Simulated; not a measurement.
# HfO2 (P2_1/c): a series of runs, part 2 of 2

Earlier steps stand in the parts before.

## Step 6: Single point, PBEsol+D3(BJ), 11.53 Å³/atom

The input, input.yaml:

```yaml
crystal:
  lattice:
    - [5.118, 0.0, 0.0]
    - [0.0, 5.1857, 0.0]
    - [-0.8586630598, 0.0, 5.2138671406]
  atoms:
    - { symbol: Hf, position: [0.2755, 0.4603, 0.708] }
    - { symbol: Hf, position: [0.7245, 0.9603, 0.792] }
    - { symbol: Hf, position: [0.7245, 0.5397, 0.292] }
    - { symbol: Hf, position: [0.2755, 0.0397, 0.208] }
    - { symbol: O, position: [0.0742, 0.1684, 0.8467] }
    - { symbol: O, position: [0.9258, 0.6684, 0.6533] }
    - { symbol: O, position: [0.9258, 0.8316, 0.1533] }
    - { symbol: O, position: [0.0742, 0.3316, 0.3467] }
    - { symbol: O, position: [0.4487, 0.7419, 0.9801] }
    - { symbol: O, position: [0.5513, 0.2419, 0.5199] }
    - { symbol: O, position: [0.5513, 0.2581, 0.0199] }
    - { symbol: O, position: [0.4487, 0.7581, 0.4801] }
hamiltonian:
  xc: pbesol
  pseudopotentials: { kind: paw }
  dispersion: d3bj
kpoints:
  mp_grid: { grid: [5, 5, 5] }
scf:
  occupations: { method: fermi_dirac, width: 0.05 }
output:
  forces: true
  stress: true
  eigenvalues: true
  write_density: true
  write_potential: true
  elf: true
  volumetric_format: npy
```

Potentials or basis: built-in PAW.

Started as:

```console
$ dft run input.yaml --threads 2 --pin off --max-ram 5120MiB --backend cpu --events-out ev --progress --plain --runs-dir out
```

Run time: 29 s. Hardware: 2 threads of Arm Neoverse V2, shared host; peak memory 0.66 GiB.

The run converged. Its results:

```
Free energy            : -66903.6755 eV
Pressure               : -4.6 GPa
Largest force          : 0.448 eV/Å
Band gap on the k mesh : 4.10 eV, indirect (least direct gap 4.16 eV)
```

Caveat: odd divisions of the mesh miss points on the zone boundary, where band edges often lie, so the gap on the mesh can be too wide; the pressure holds a Pulay correction of +0.8 GPa for the finite cutoff; spin-orbit coupling is left out, which moves the levels of the heavy elements; the PAW data sets come from PBE, with cores solved anew for the run's functional, which leaves a small shift of forces and pressure.

## Step 7: Single point, PBEsol+D3(BJ), 11.76 Å³/atom (volume scaled by 1.02)

Changes to input.yaml since step 6:

```diff
@@ -2,5 +2,5 @@
   lattice:
-    - [5.118, 0.0, 0.0]
-    - [0.0, 5.1857, 0.0]
-    - [-0.8586630598, 0.0, 5.2138671406]
+    - [5.1518950275, 0.0, 0.0]
+    - [0.0, 5.220043385, 0.0]
+    - [-0.8643497359, 0.0, 5.2483970684]
   atoms:
@@ -30,5 +30 @@
   eigenvalues: true
-  write_density: true
-  write_potential: true
-  elf: true
-  volumetric_format: npy
```

Started as:

```console
$ dft run input.yaml --threads 2 --pin off --max-ram 5120MiB --backend cpu --events-out ev --progress --plain --runs-dir out
```

Wall time 19 s (2 threads of Arm Neoverse V2, shared host); peak memory 0.67 GiB.

Results (log left out):

```
Free energy            : -66903.5562 eV
Pressure               : -9.1 GPa
Largest force          : 0.401 eV/Å
Band gap on the k mesh : 4.03 eV, indirect (least direct gap 4.10 eV)
```

Caveat: odd divisions of the mesh miss points on the zone boundary, where band edges often lie, so the gap on the mesh can be too wide; the pressure holds a Pulay correction of +0.8 GPa for the finite cutoff; spin-orbit coupling is left out, which moves the levels of the heavy elements; the PAW data sets come from PBE, with cores solved anew for the run's functional, which leaves a small shift of forces and pressure.

## Step 8: Single point, PBEsol+D3(BJ), 11.99 Å³/atom (volume scaled by 1.04)

Changes to input.yaml since step 7:

```diff
@@ -2,5 +2,5 @@
   lattice:
-    - [5.1518950275, 0.0, 0.0]
-    - [0.0, 5.220043385, 0.0]
-    - [-0.8643497359, 0.0, 5.2483970684]
+    - [5.1853498288, 0.0, 0.0]
+    - [0.0, 5.2539407204, 0.0]
+    - [-0.8699625537, 0.0, 5.2824785238]
   atoms:
```

Started as:

```console
$ dft run input.yaml --threads 2 --pin off --max-ram 5120MiB --backend cpu --events-out ev --progress --plain --runs-dir out
```

Run time: 18 s. Hardware: 2 threads of Arm Neoverse V2, shared host; peak memory 0.68 GiB.

It converged, with:

```yaml
Free_energy: -66903.3635 eV
Pressure: -13.1 GPa
Largest_force: 0.364 eV/Å
Band_gap_on_the_k_mesh: 3.97 eV, indirect (least direct gap 4.04 eV)
```

Caveat: odd divisions of the mesh miss points on the zone boundary, where band edges often lie, so the gap on the mesh can be too wide; the pressure holds a Pulay correction of +0.8 GPa for the finite cutoff; spin-orbit coupling is left out, which moves the levels of the heavy elements; the PAW data sets come from PBE, with cores solved anew for the run's functional, which leaves a small shift of forces and pressure.

## Step 9: Single point, PBEsol+D3(BJ), 12.22 Å³/atom (volume scaled by 1.06)

Changes to input.yaml since step 8:

```diff
@@ -2,5 +2,5 @@
   lattice:
-    - [5.1853498288, 0.0, 0.0]
-    - [0.0, 5.2539407204, 0.0]
-    - [-0.8699625537, 0.0, 5.2824785238]
+    - [5.2183784252, 0.0, 0.0]
+    - [0.0, 5.2874062132, 0.0]
+    - [-0.8755038659, 0.0, 5.316125791]
   atoms:
```

Potentials or basis: built-in PAW.

Started as:

```console
$ dft run input.yaml --threads 2 --pin off --max-ram 5120MiB --backend cpu --events-out ev --progress --plain --runs-dir out
```

It took 17 s on 2 threads of Arm Neoverse V2, shared host; peak memory 0.68 GiB.

The run converged. Its results:

- Free energy: -66903.1042 eV
- Pressure: -16.8 GPa
- Largest force: 0.337 eV/Å
- Band gap on the k mesh: 3.90 eV, indirect (least direct gap 3.98 eV)

Caveat: odd divisions of the mesh miss points on the zone boundary, where band edges often lie, so the gap on the mesh can be too wide; the pressure holds a Pulay correction of +0.8 GPa for the finite cutoff; spin-orbit coupling is left out, which moves the levels of the heavy elements; the PAW data sets come from PBE, with cores solved anew for the run's functional, which leaves a small shift of forces and pressure.

## Step 10: Equation of state, PBEsol+D3(BJ)

This step only gathers the single runs of the series.

Results:

```
Equilibrium volume                        : 11.32 Å³/atom
Bulk modulus at fixed shape and positions : 256 GPa
Pressure derivative of the bulk modulus   : 4.2
```

Energy against volume, from the lowest point:
| volume (Å³/atom) | energy (meV/atom) |
| --- | --- |
| 10.840 | 17.35 |
| 11.070 | 4.50 |
| 11.301 | 0.00 |
| 11.532 | 3.13 |
| 11.762 | 13.07 |
| 11.993 | 29.14 |
| 12.223 | 50.74 |

Caveat: the cell was scaled at fixed shape and fractional positions, which overstates the stiffness of a crystal with free parameters, most of all of layers and chains. Spin-orbit coupling is left out, which matters for the levels of Hf.

## Step 11: Against experiment

Step 2. Against the measured gap of HfO2, 5.54 eV (indirect; quoted in “Temperature dependence of self-trapped exciton luminescence in nanostructured hafnia powder”, 2021, arxiv:2112.02602), the calculated 3.96 eV is off by -1.58 eV. Spin-orbit coupling on Hf is left out. The value is that of LDA, without temperature or zero-point motion. Semilocal functionals fall short of measured gaps as a rule.
